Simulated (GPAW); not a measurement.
Runs of GPAW 26.7.0 on Ru. The structure is hexagonal, space group P6_3/mmc (No. 194). The conventional cell has a = 2.706 Å, b = 2.706 Å, c = 4.282 Å, α = 90.00°, β = 90.00°, γ = 120.00°. Around Ru (site symmetry -6m2) lie 12 Ru at 2.65 to 2.71 Å. 

```csv
task,level,potentials or basis,spin,cell,k mesh,band path,band points,optimizer,fmax,max steps,pressure (GPa)
band structure,LDA,"the program's PAW data sets (release 1.2.1) made for this functional, pw",off,as given,11 × 11 × 6,"GMKGALHA,LM,KH",60,-,-,-,-13.8
band structure,RPBE,"the program's PAW data sets (release 1.2.1) made for this functional, pw",off,as given,11 × 11 × 6,"GMKGALHA,LM,KH",60,-,-,-,(a)
relaxation of cell and atoms,PBEsol,"PAW data sets generated in the run's folder for this functional, pw",off,relaxed,11 × 11 × 6,-,-,LBFGS,0.02 eV/Å,40,0.1
band structure,PBEsol,"PAW data sets generated in the run's folder for this functional, pw","SOC, no magnetisation",as given,8 × 8 × 5,"GMKGALHA,LM,KH",100,-,-,-,-7.5
```

Alike in all rows: cutoff (eV) 600; smearing fermi-dirac 0.05 eV.

Task: Fill in the values left out.

Result: (a) 8.6.

Caveats: the real-space grid changes only in steps as the cell moves (some runs); spin-orbit coupling was added after a scalar SCF, so levels and gaps hold it while energy, forces, pressure and moments don't (some runs).

Runs at the PBE level aren't shown here.

Wall times with 2 atoms in the input: PBEsol band structure, 46 s; RPBE band structure, 50 s; LDA band structure, 50 s; PBEsol cell relaxation, 1.7 min. They ran on one thread of Arm Neoverse V1. The times give a sense of scale, and aren't a controlled comparison. The hosts were shared with other jobs.
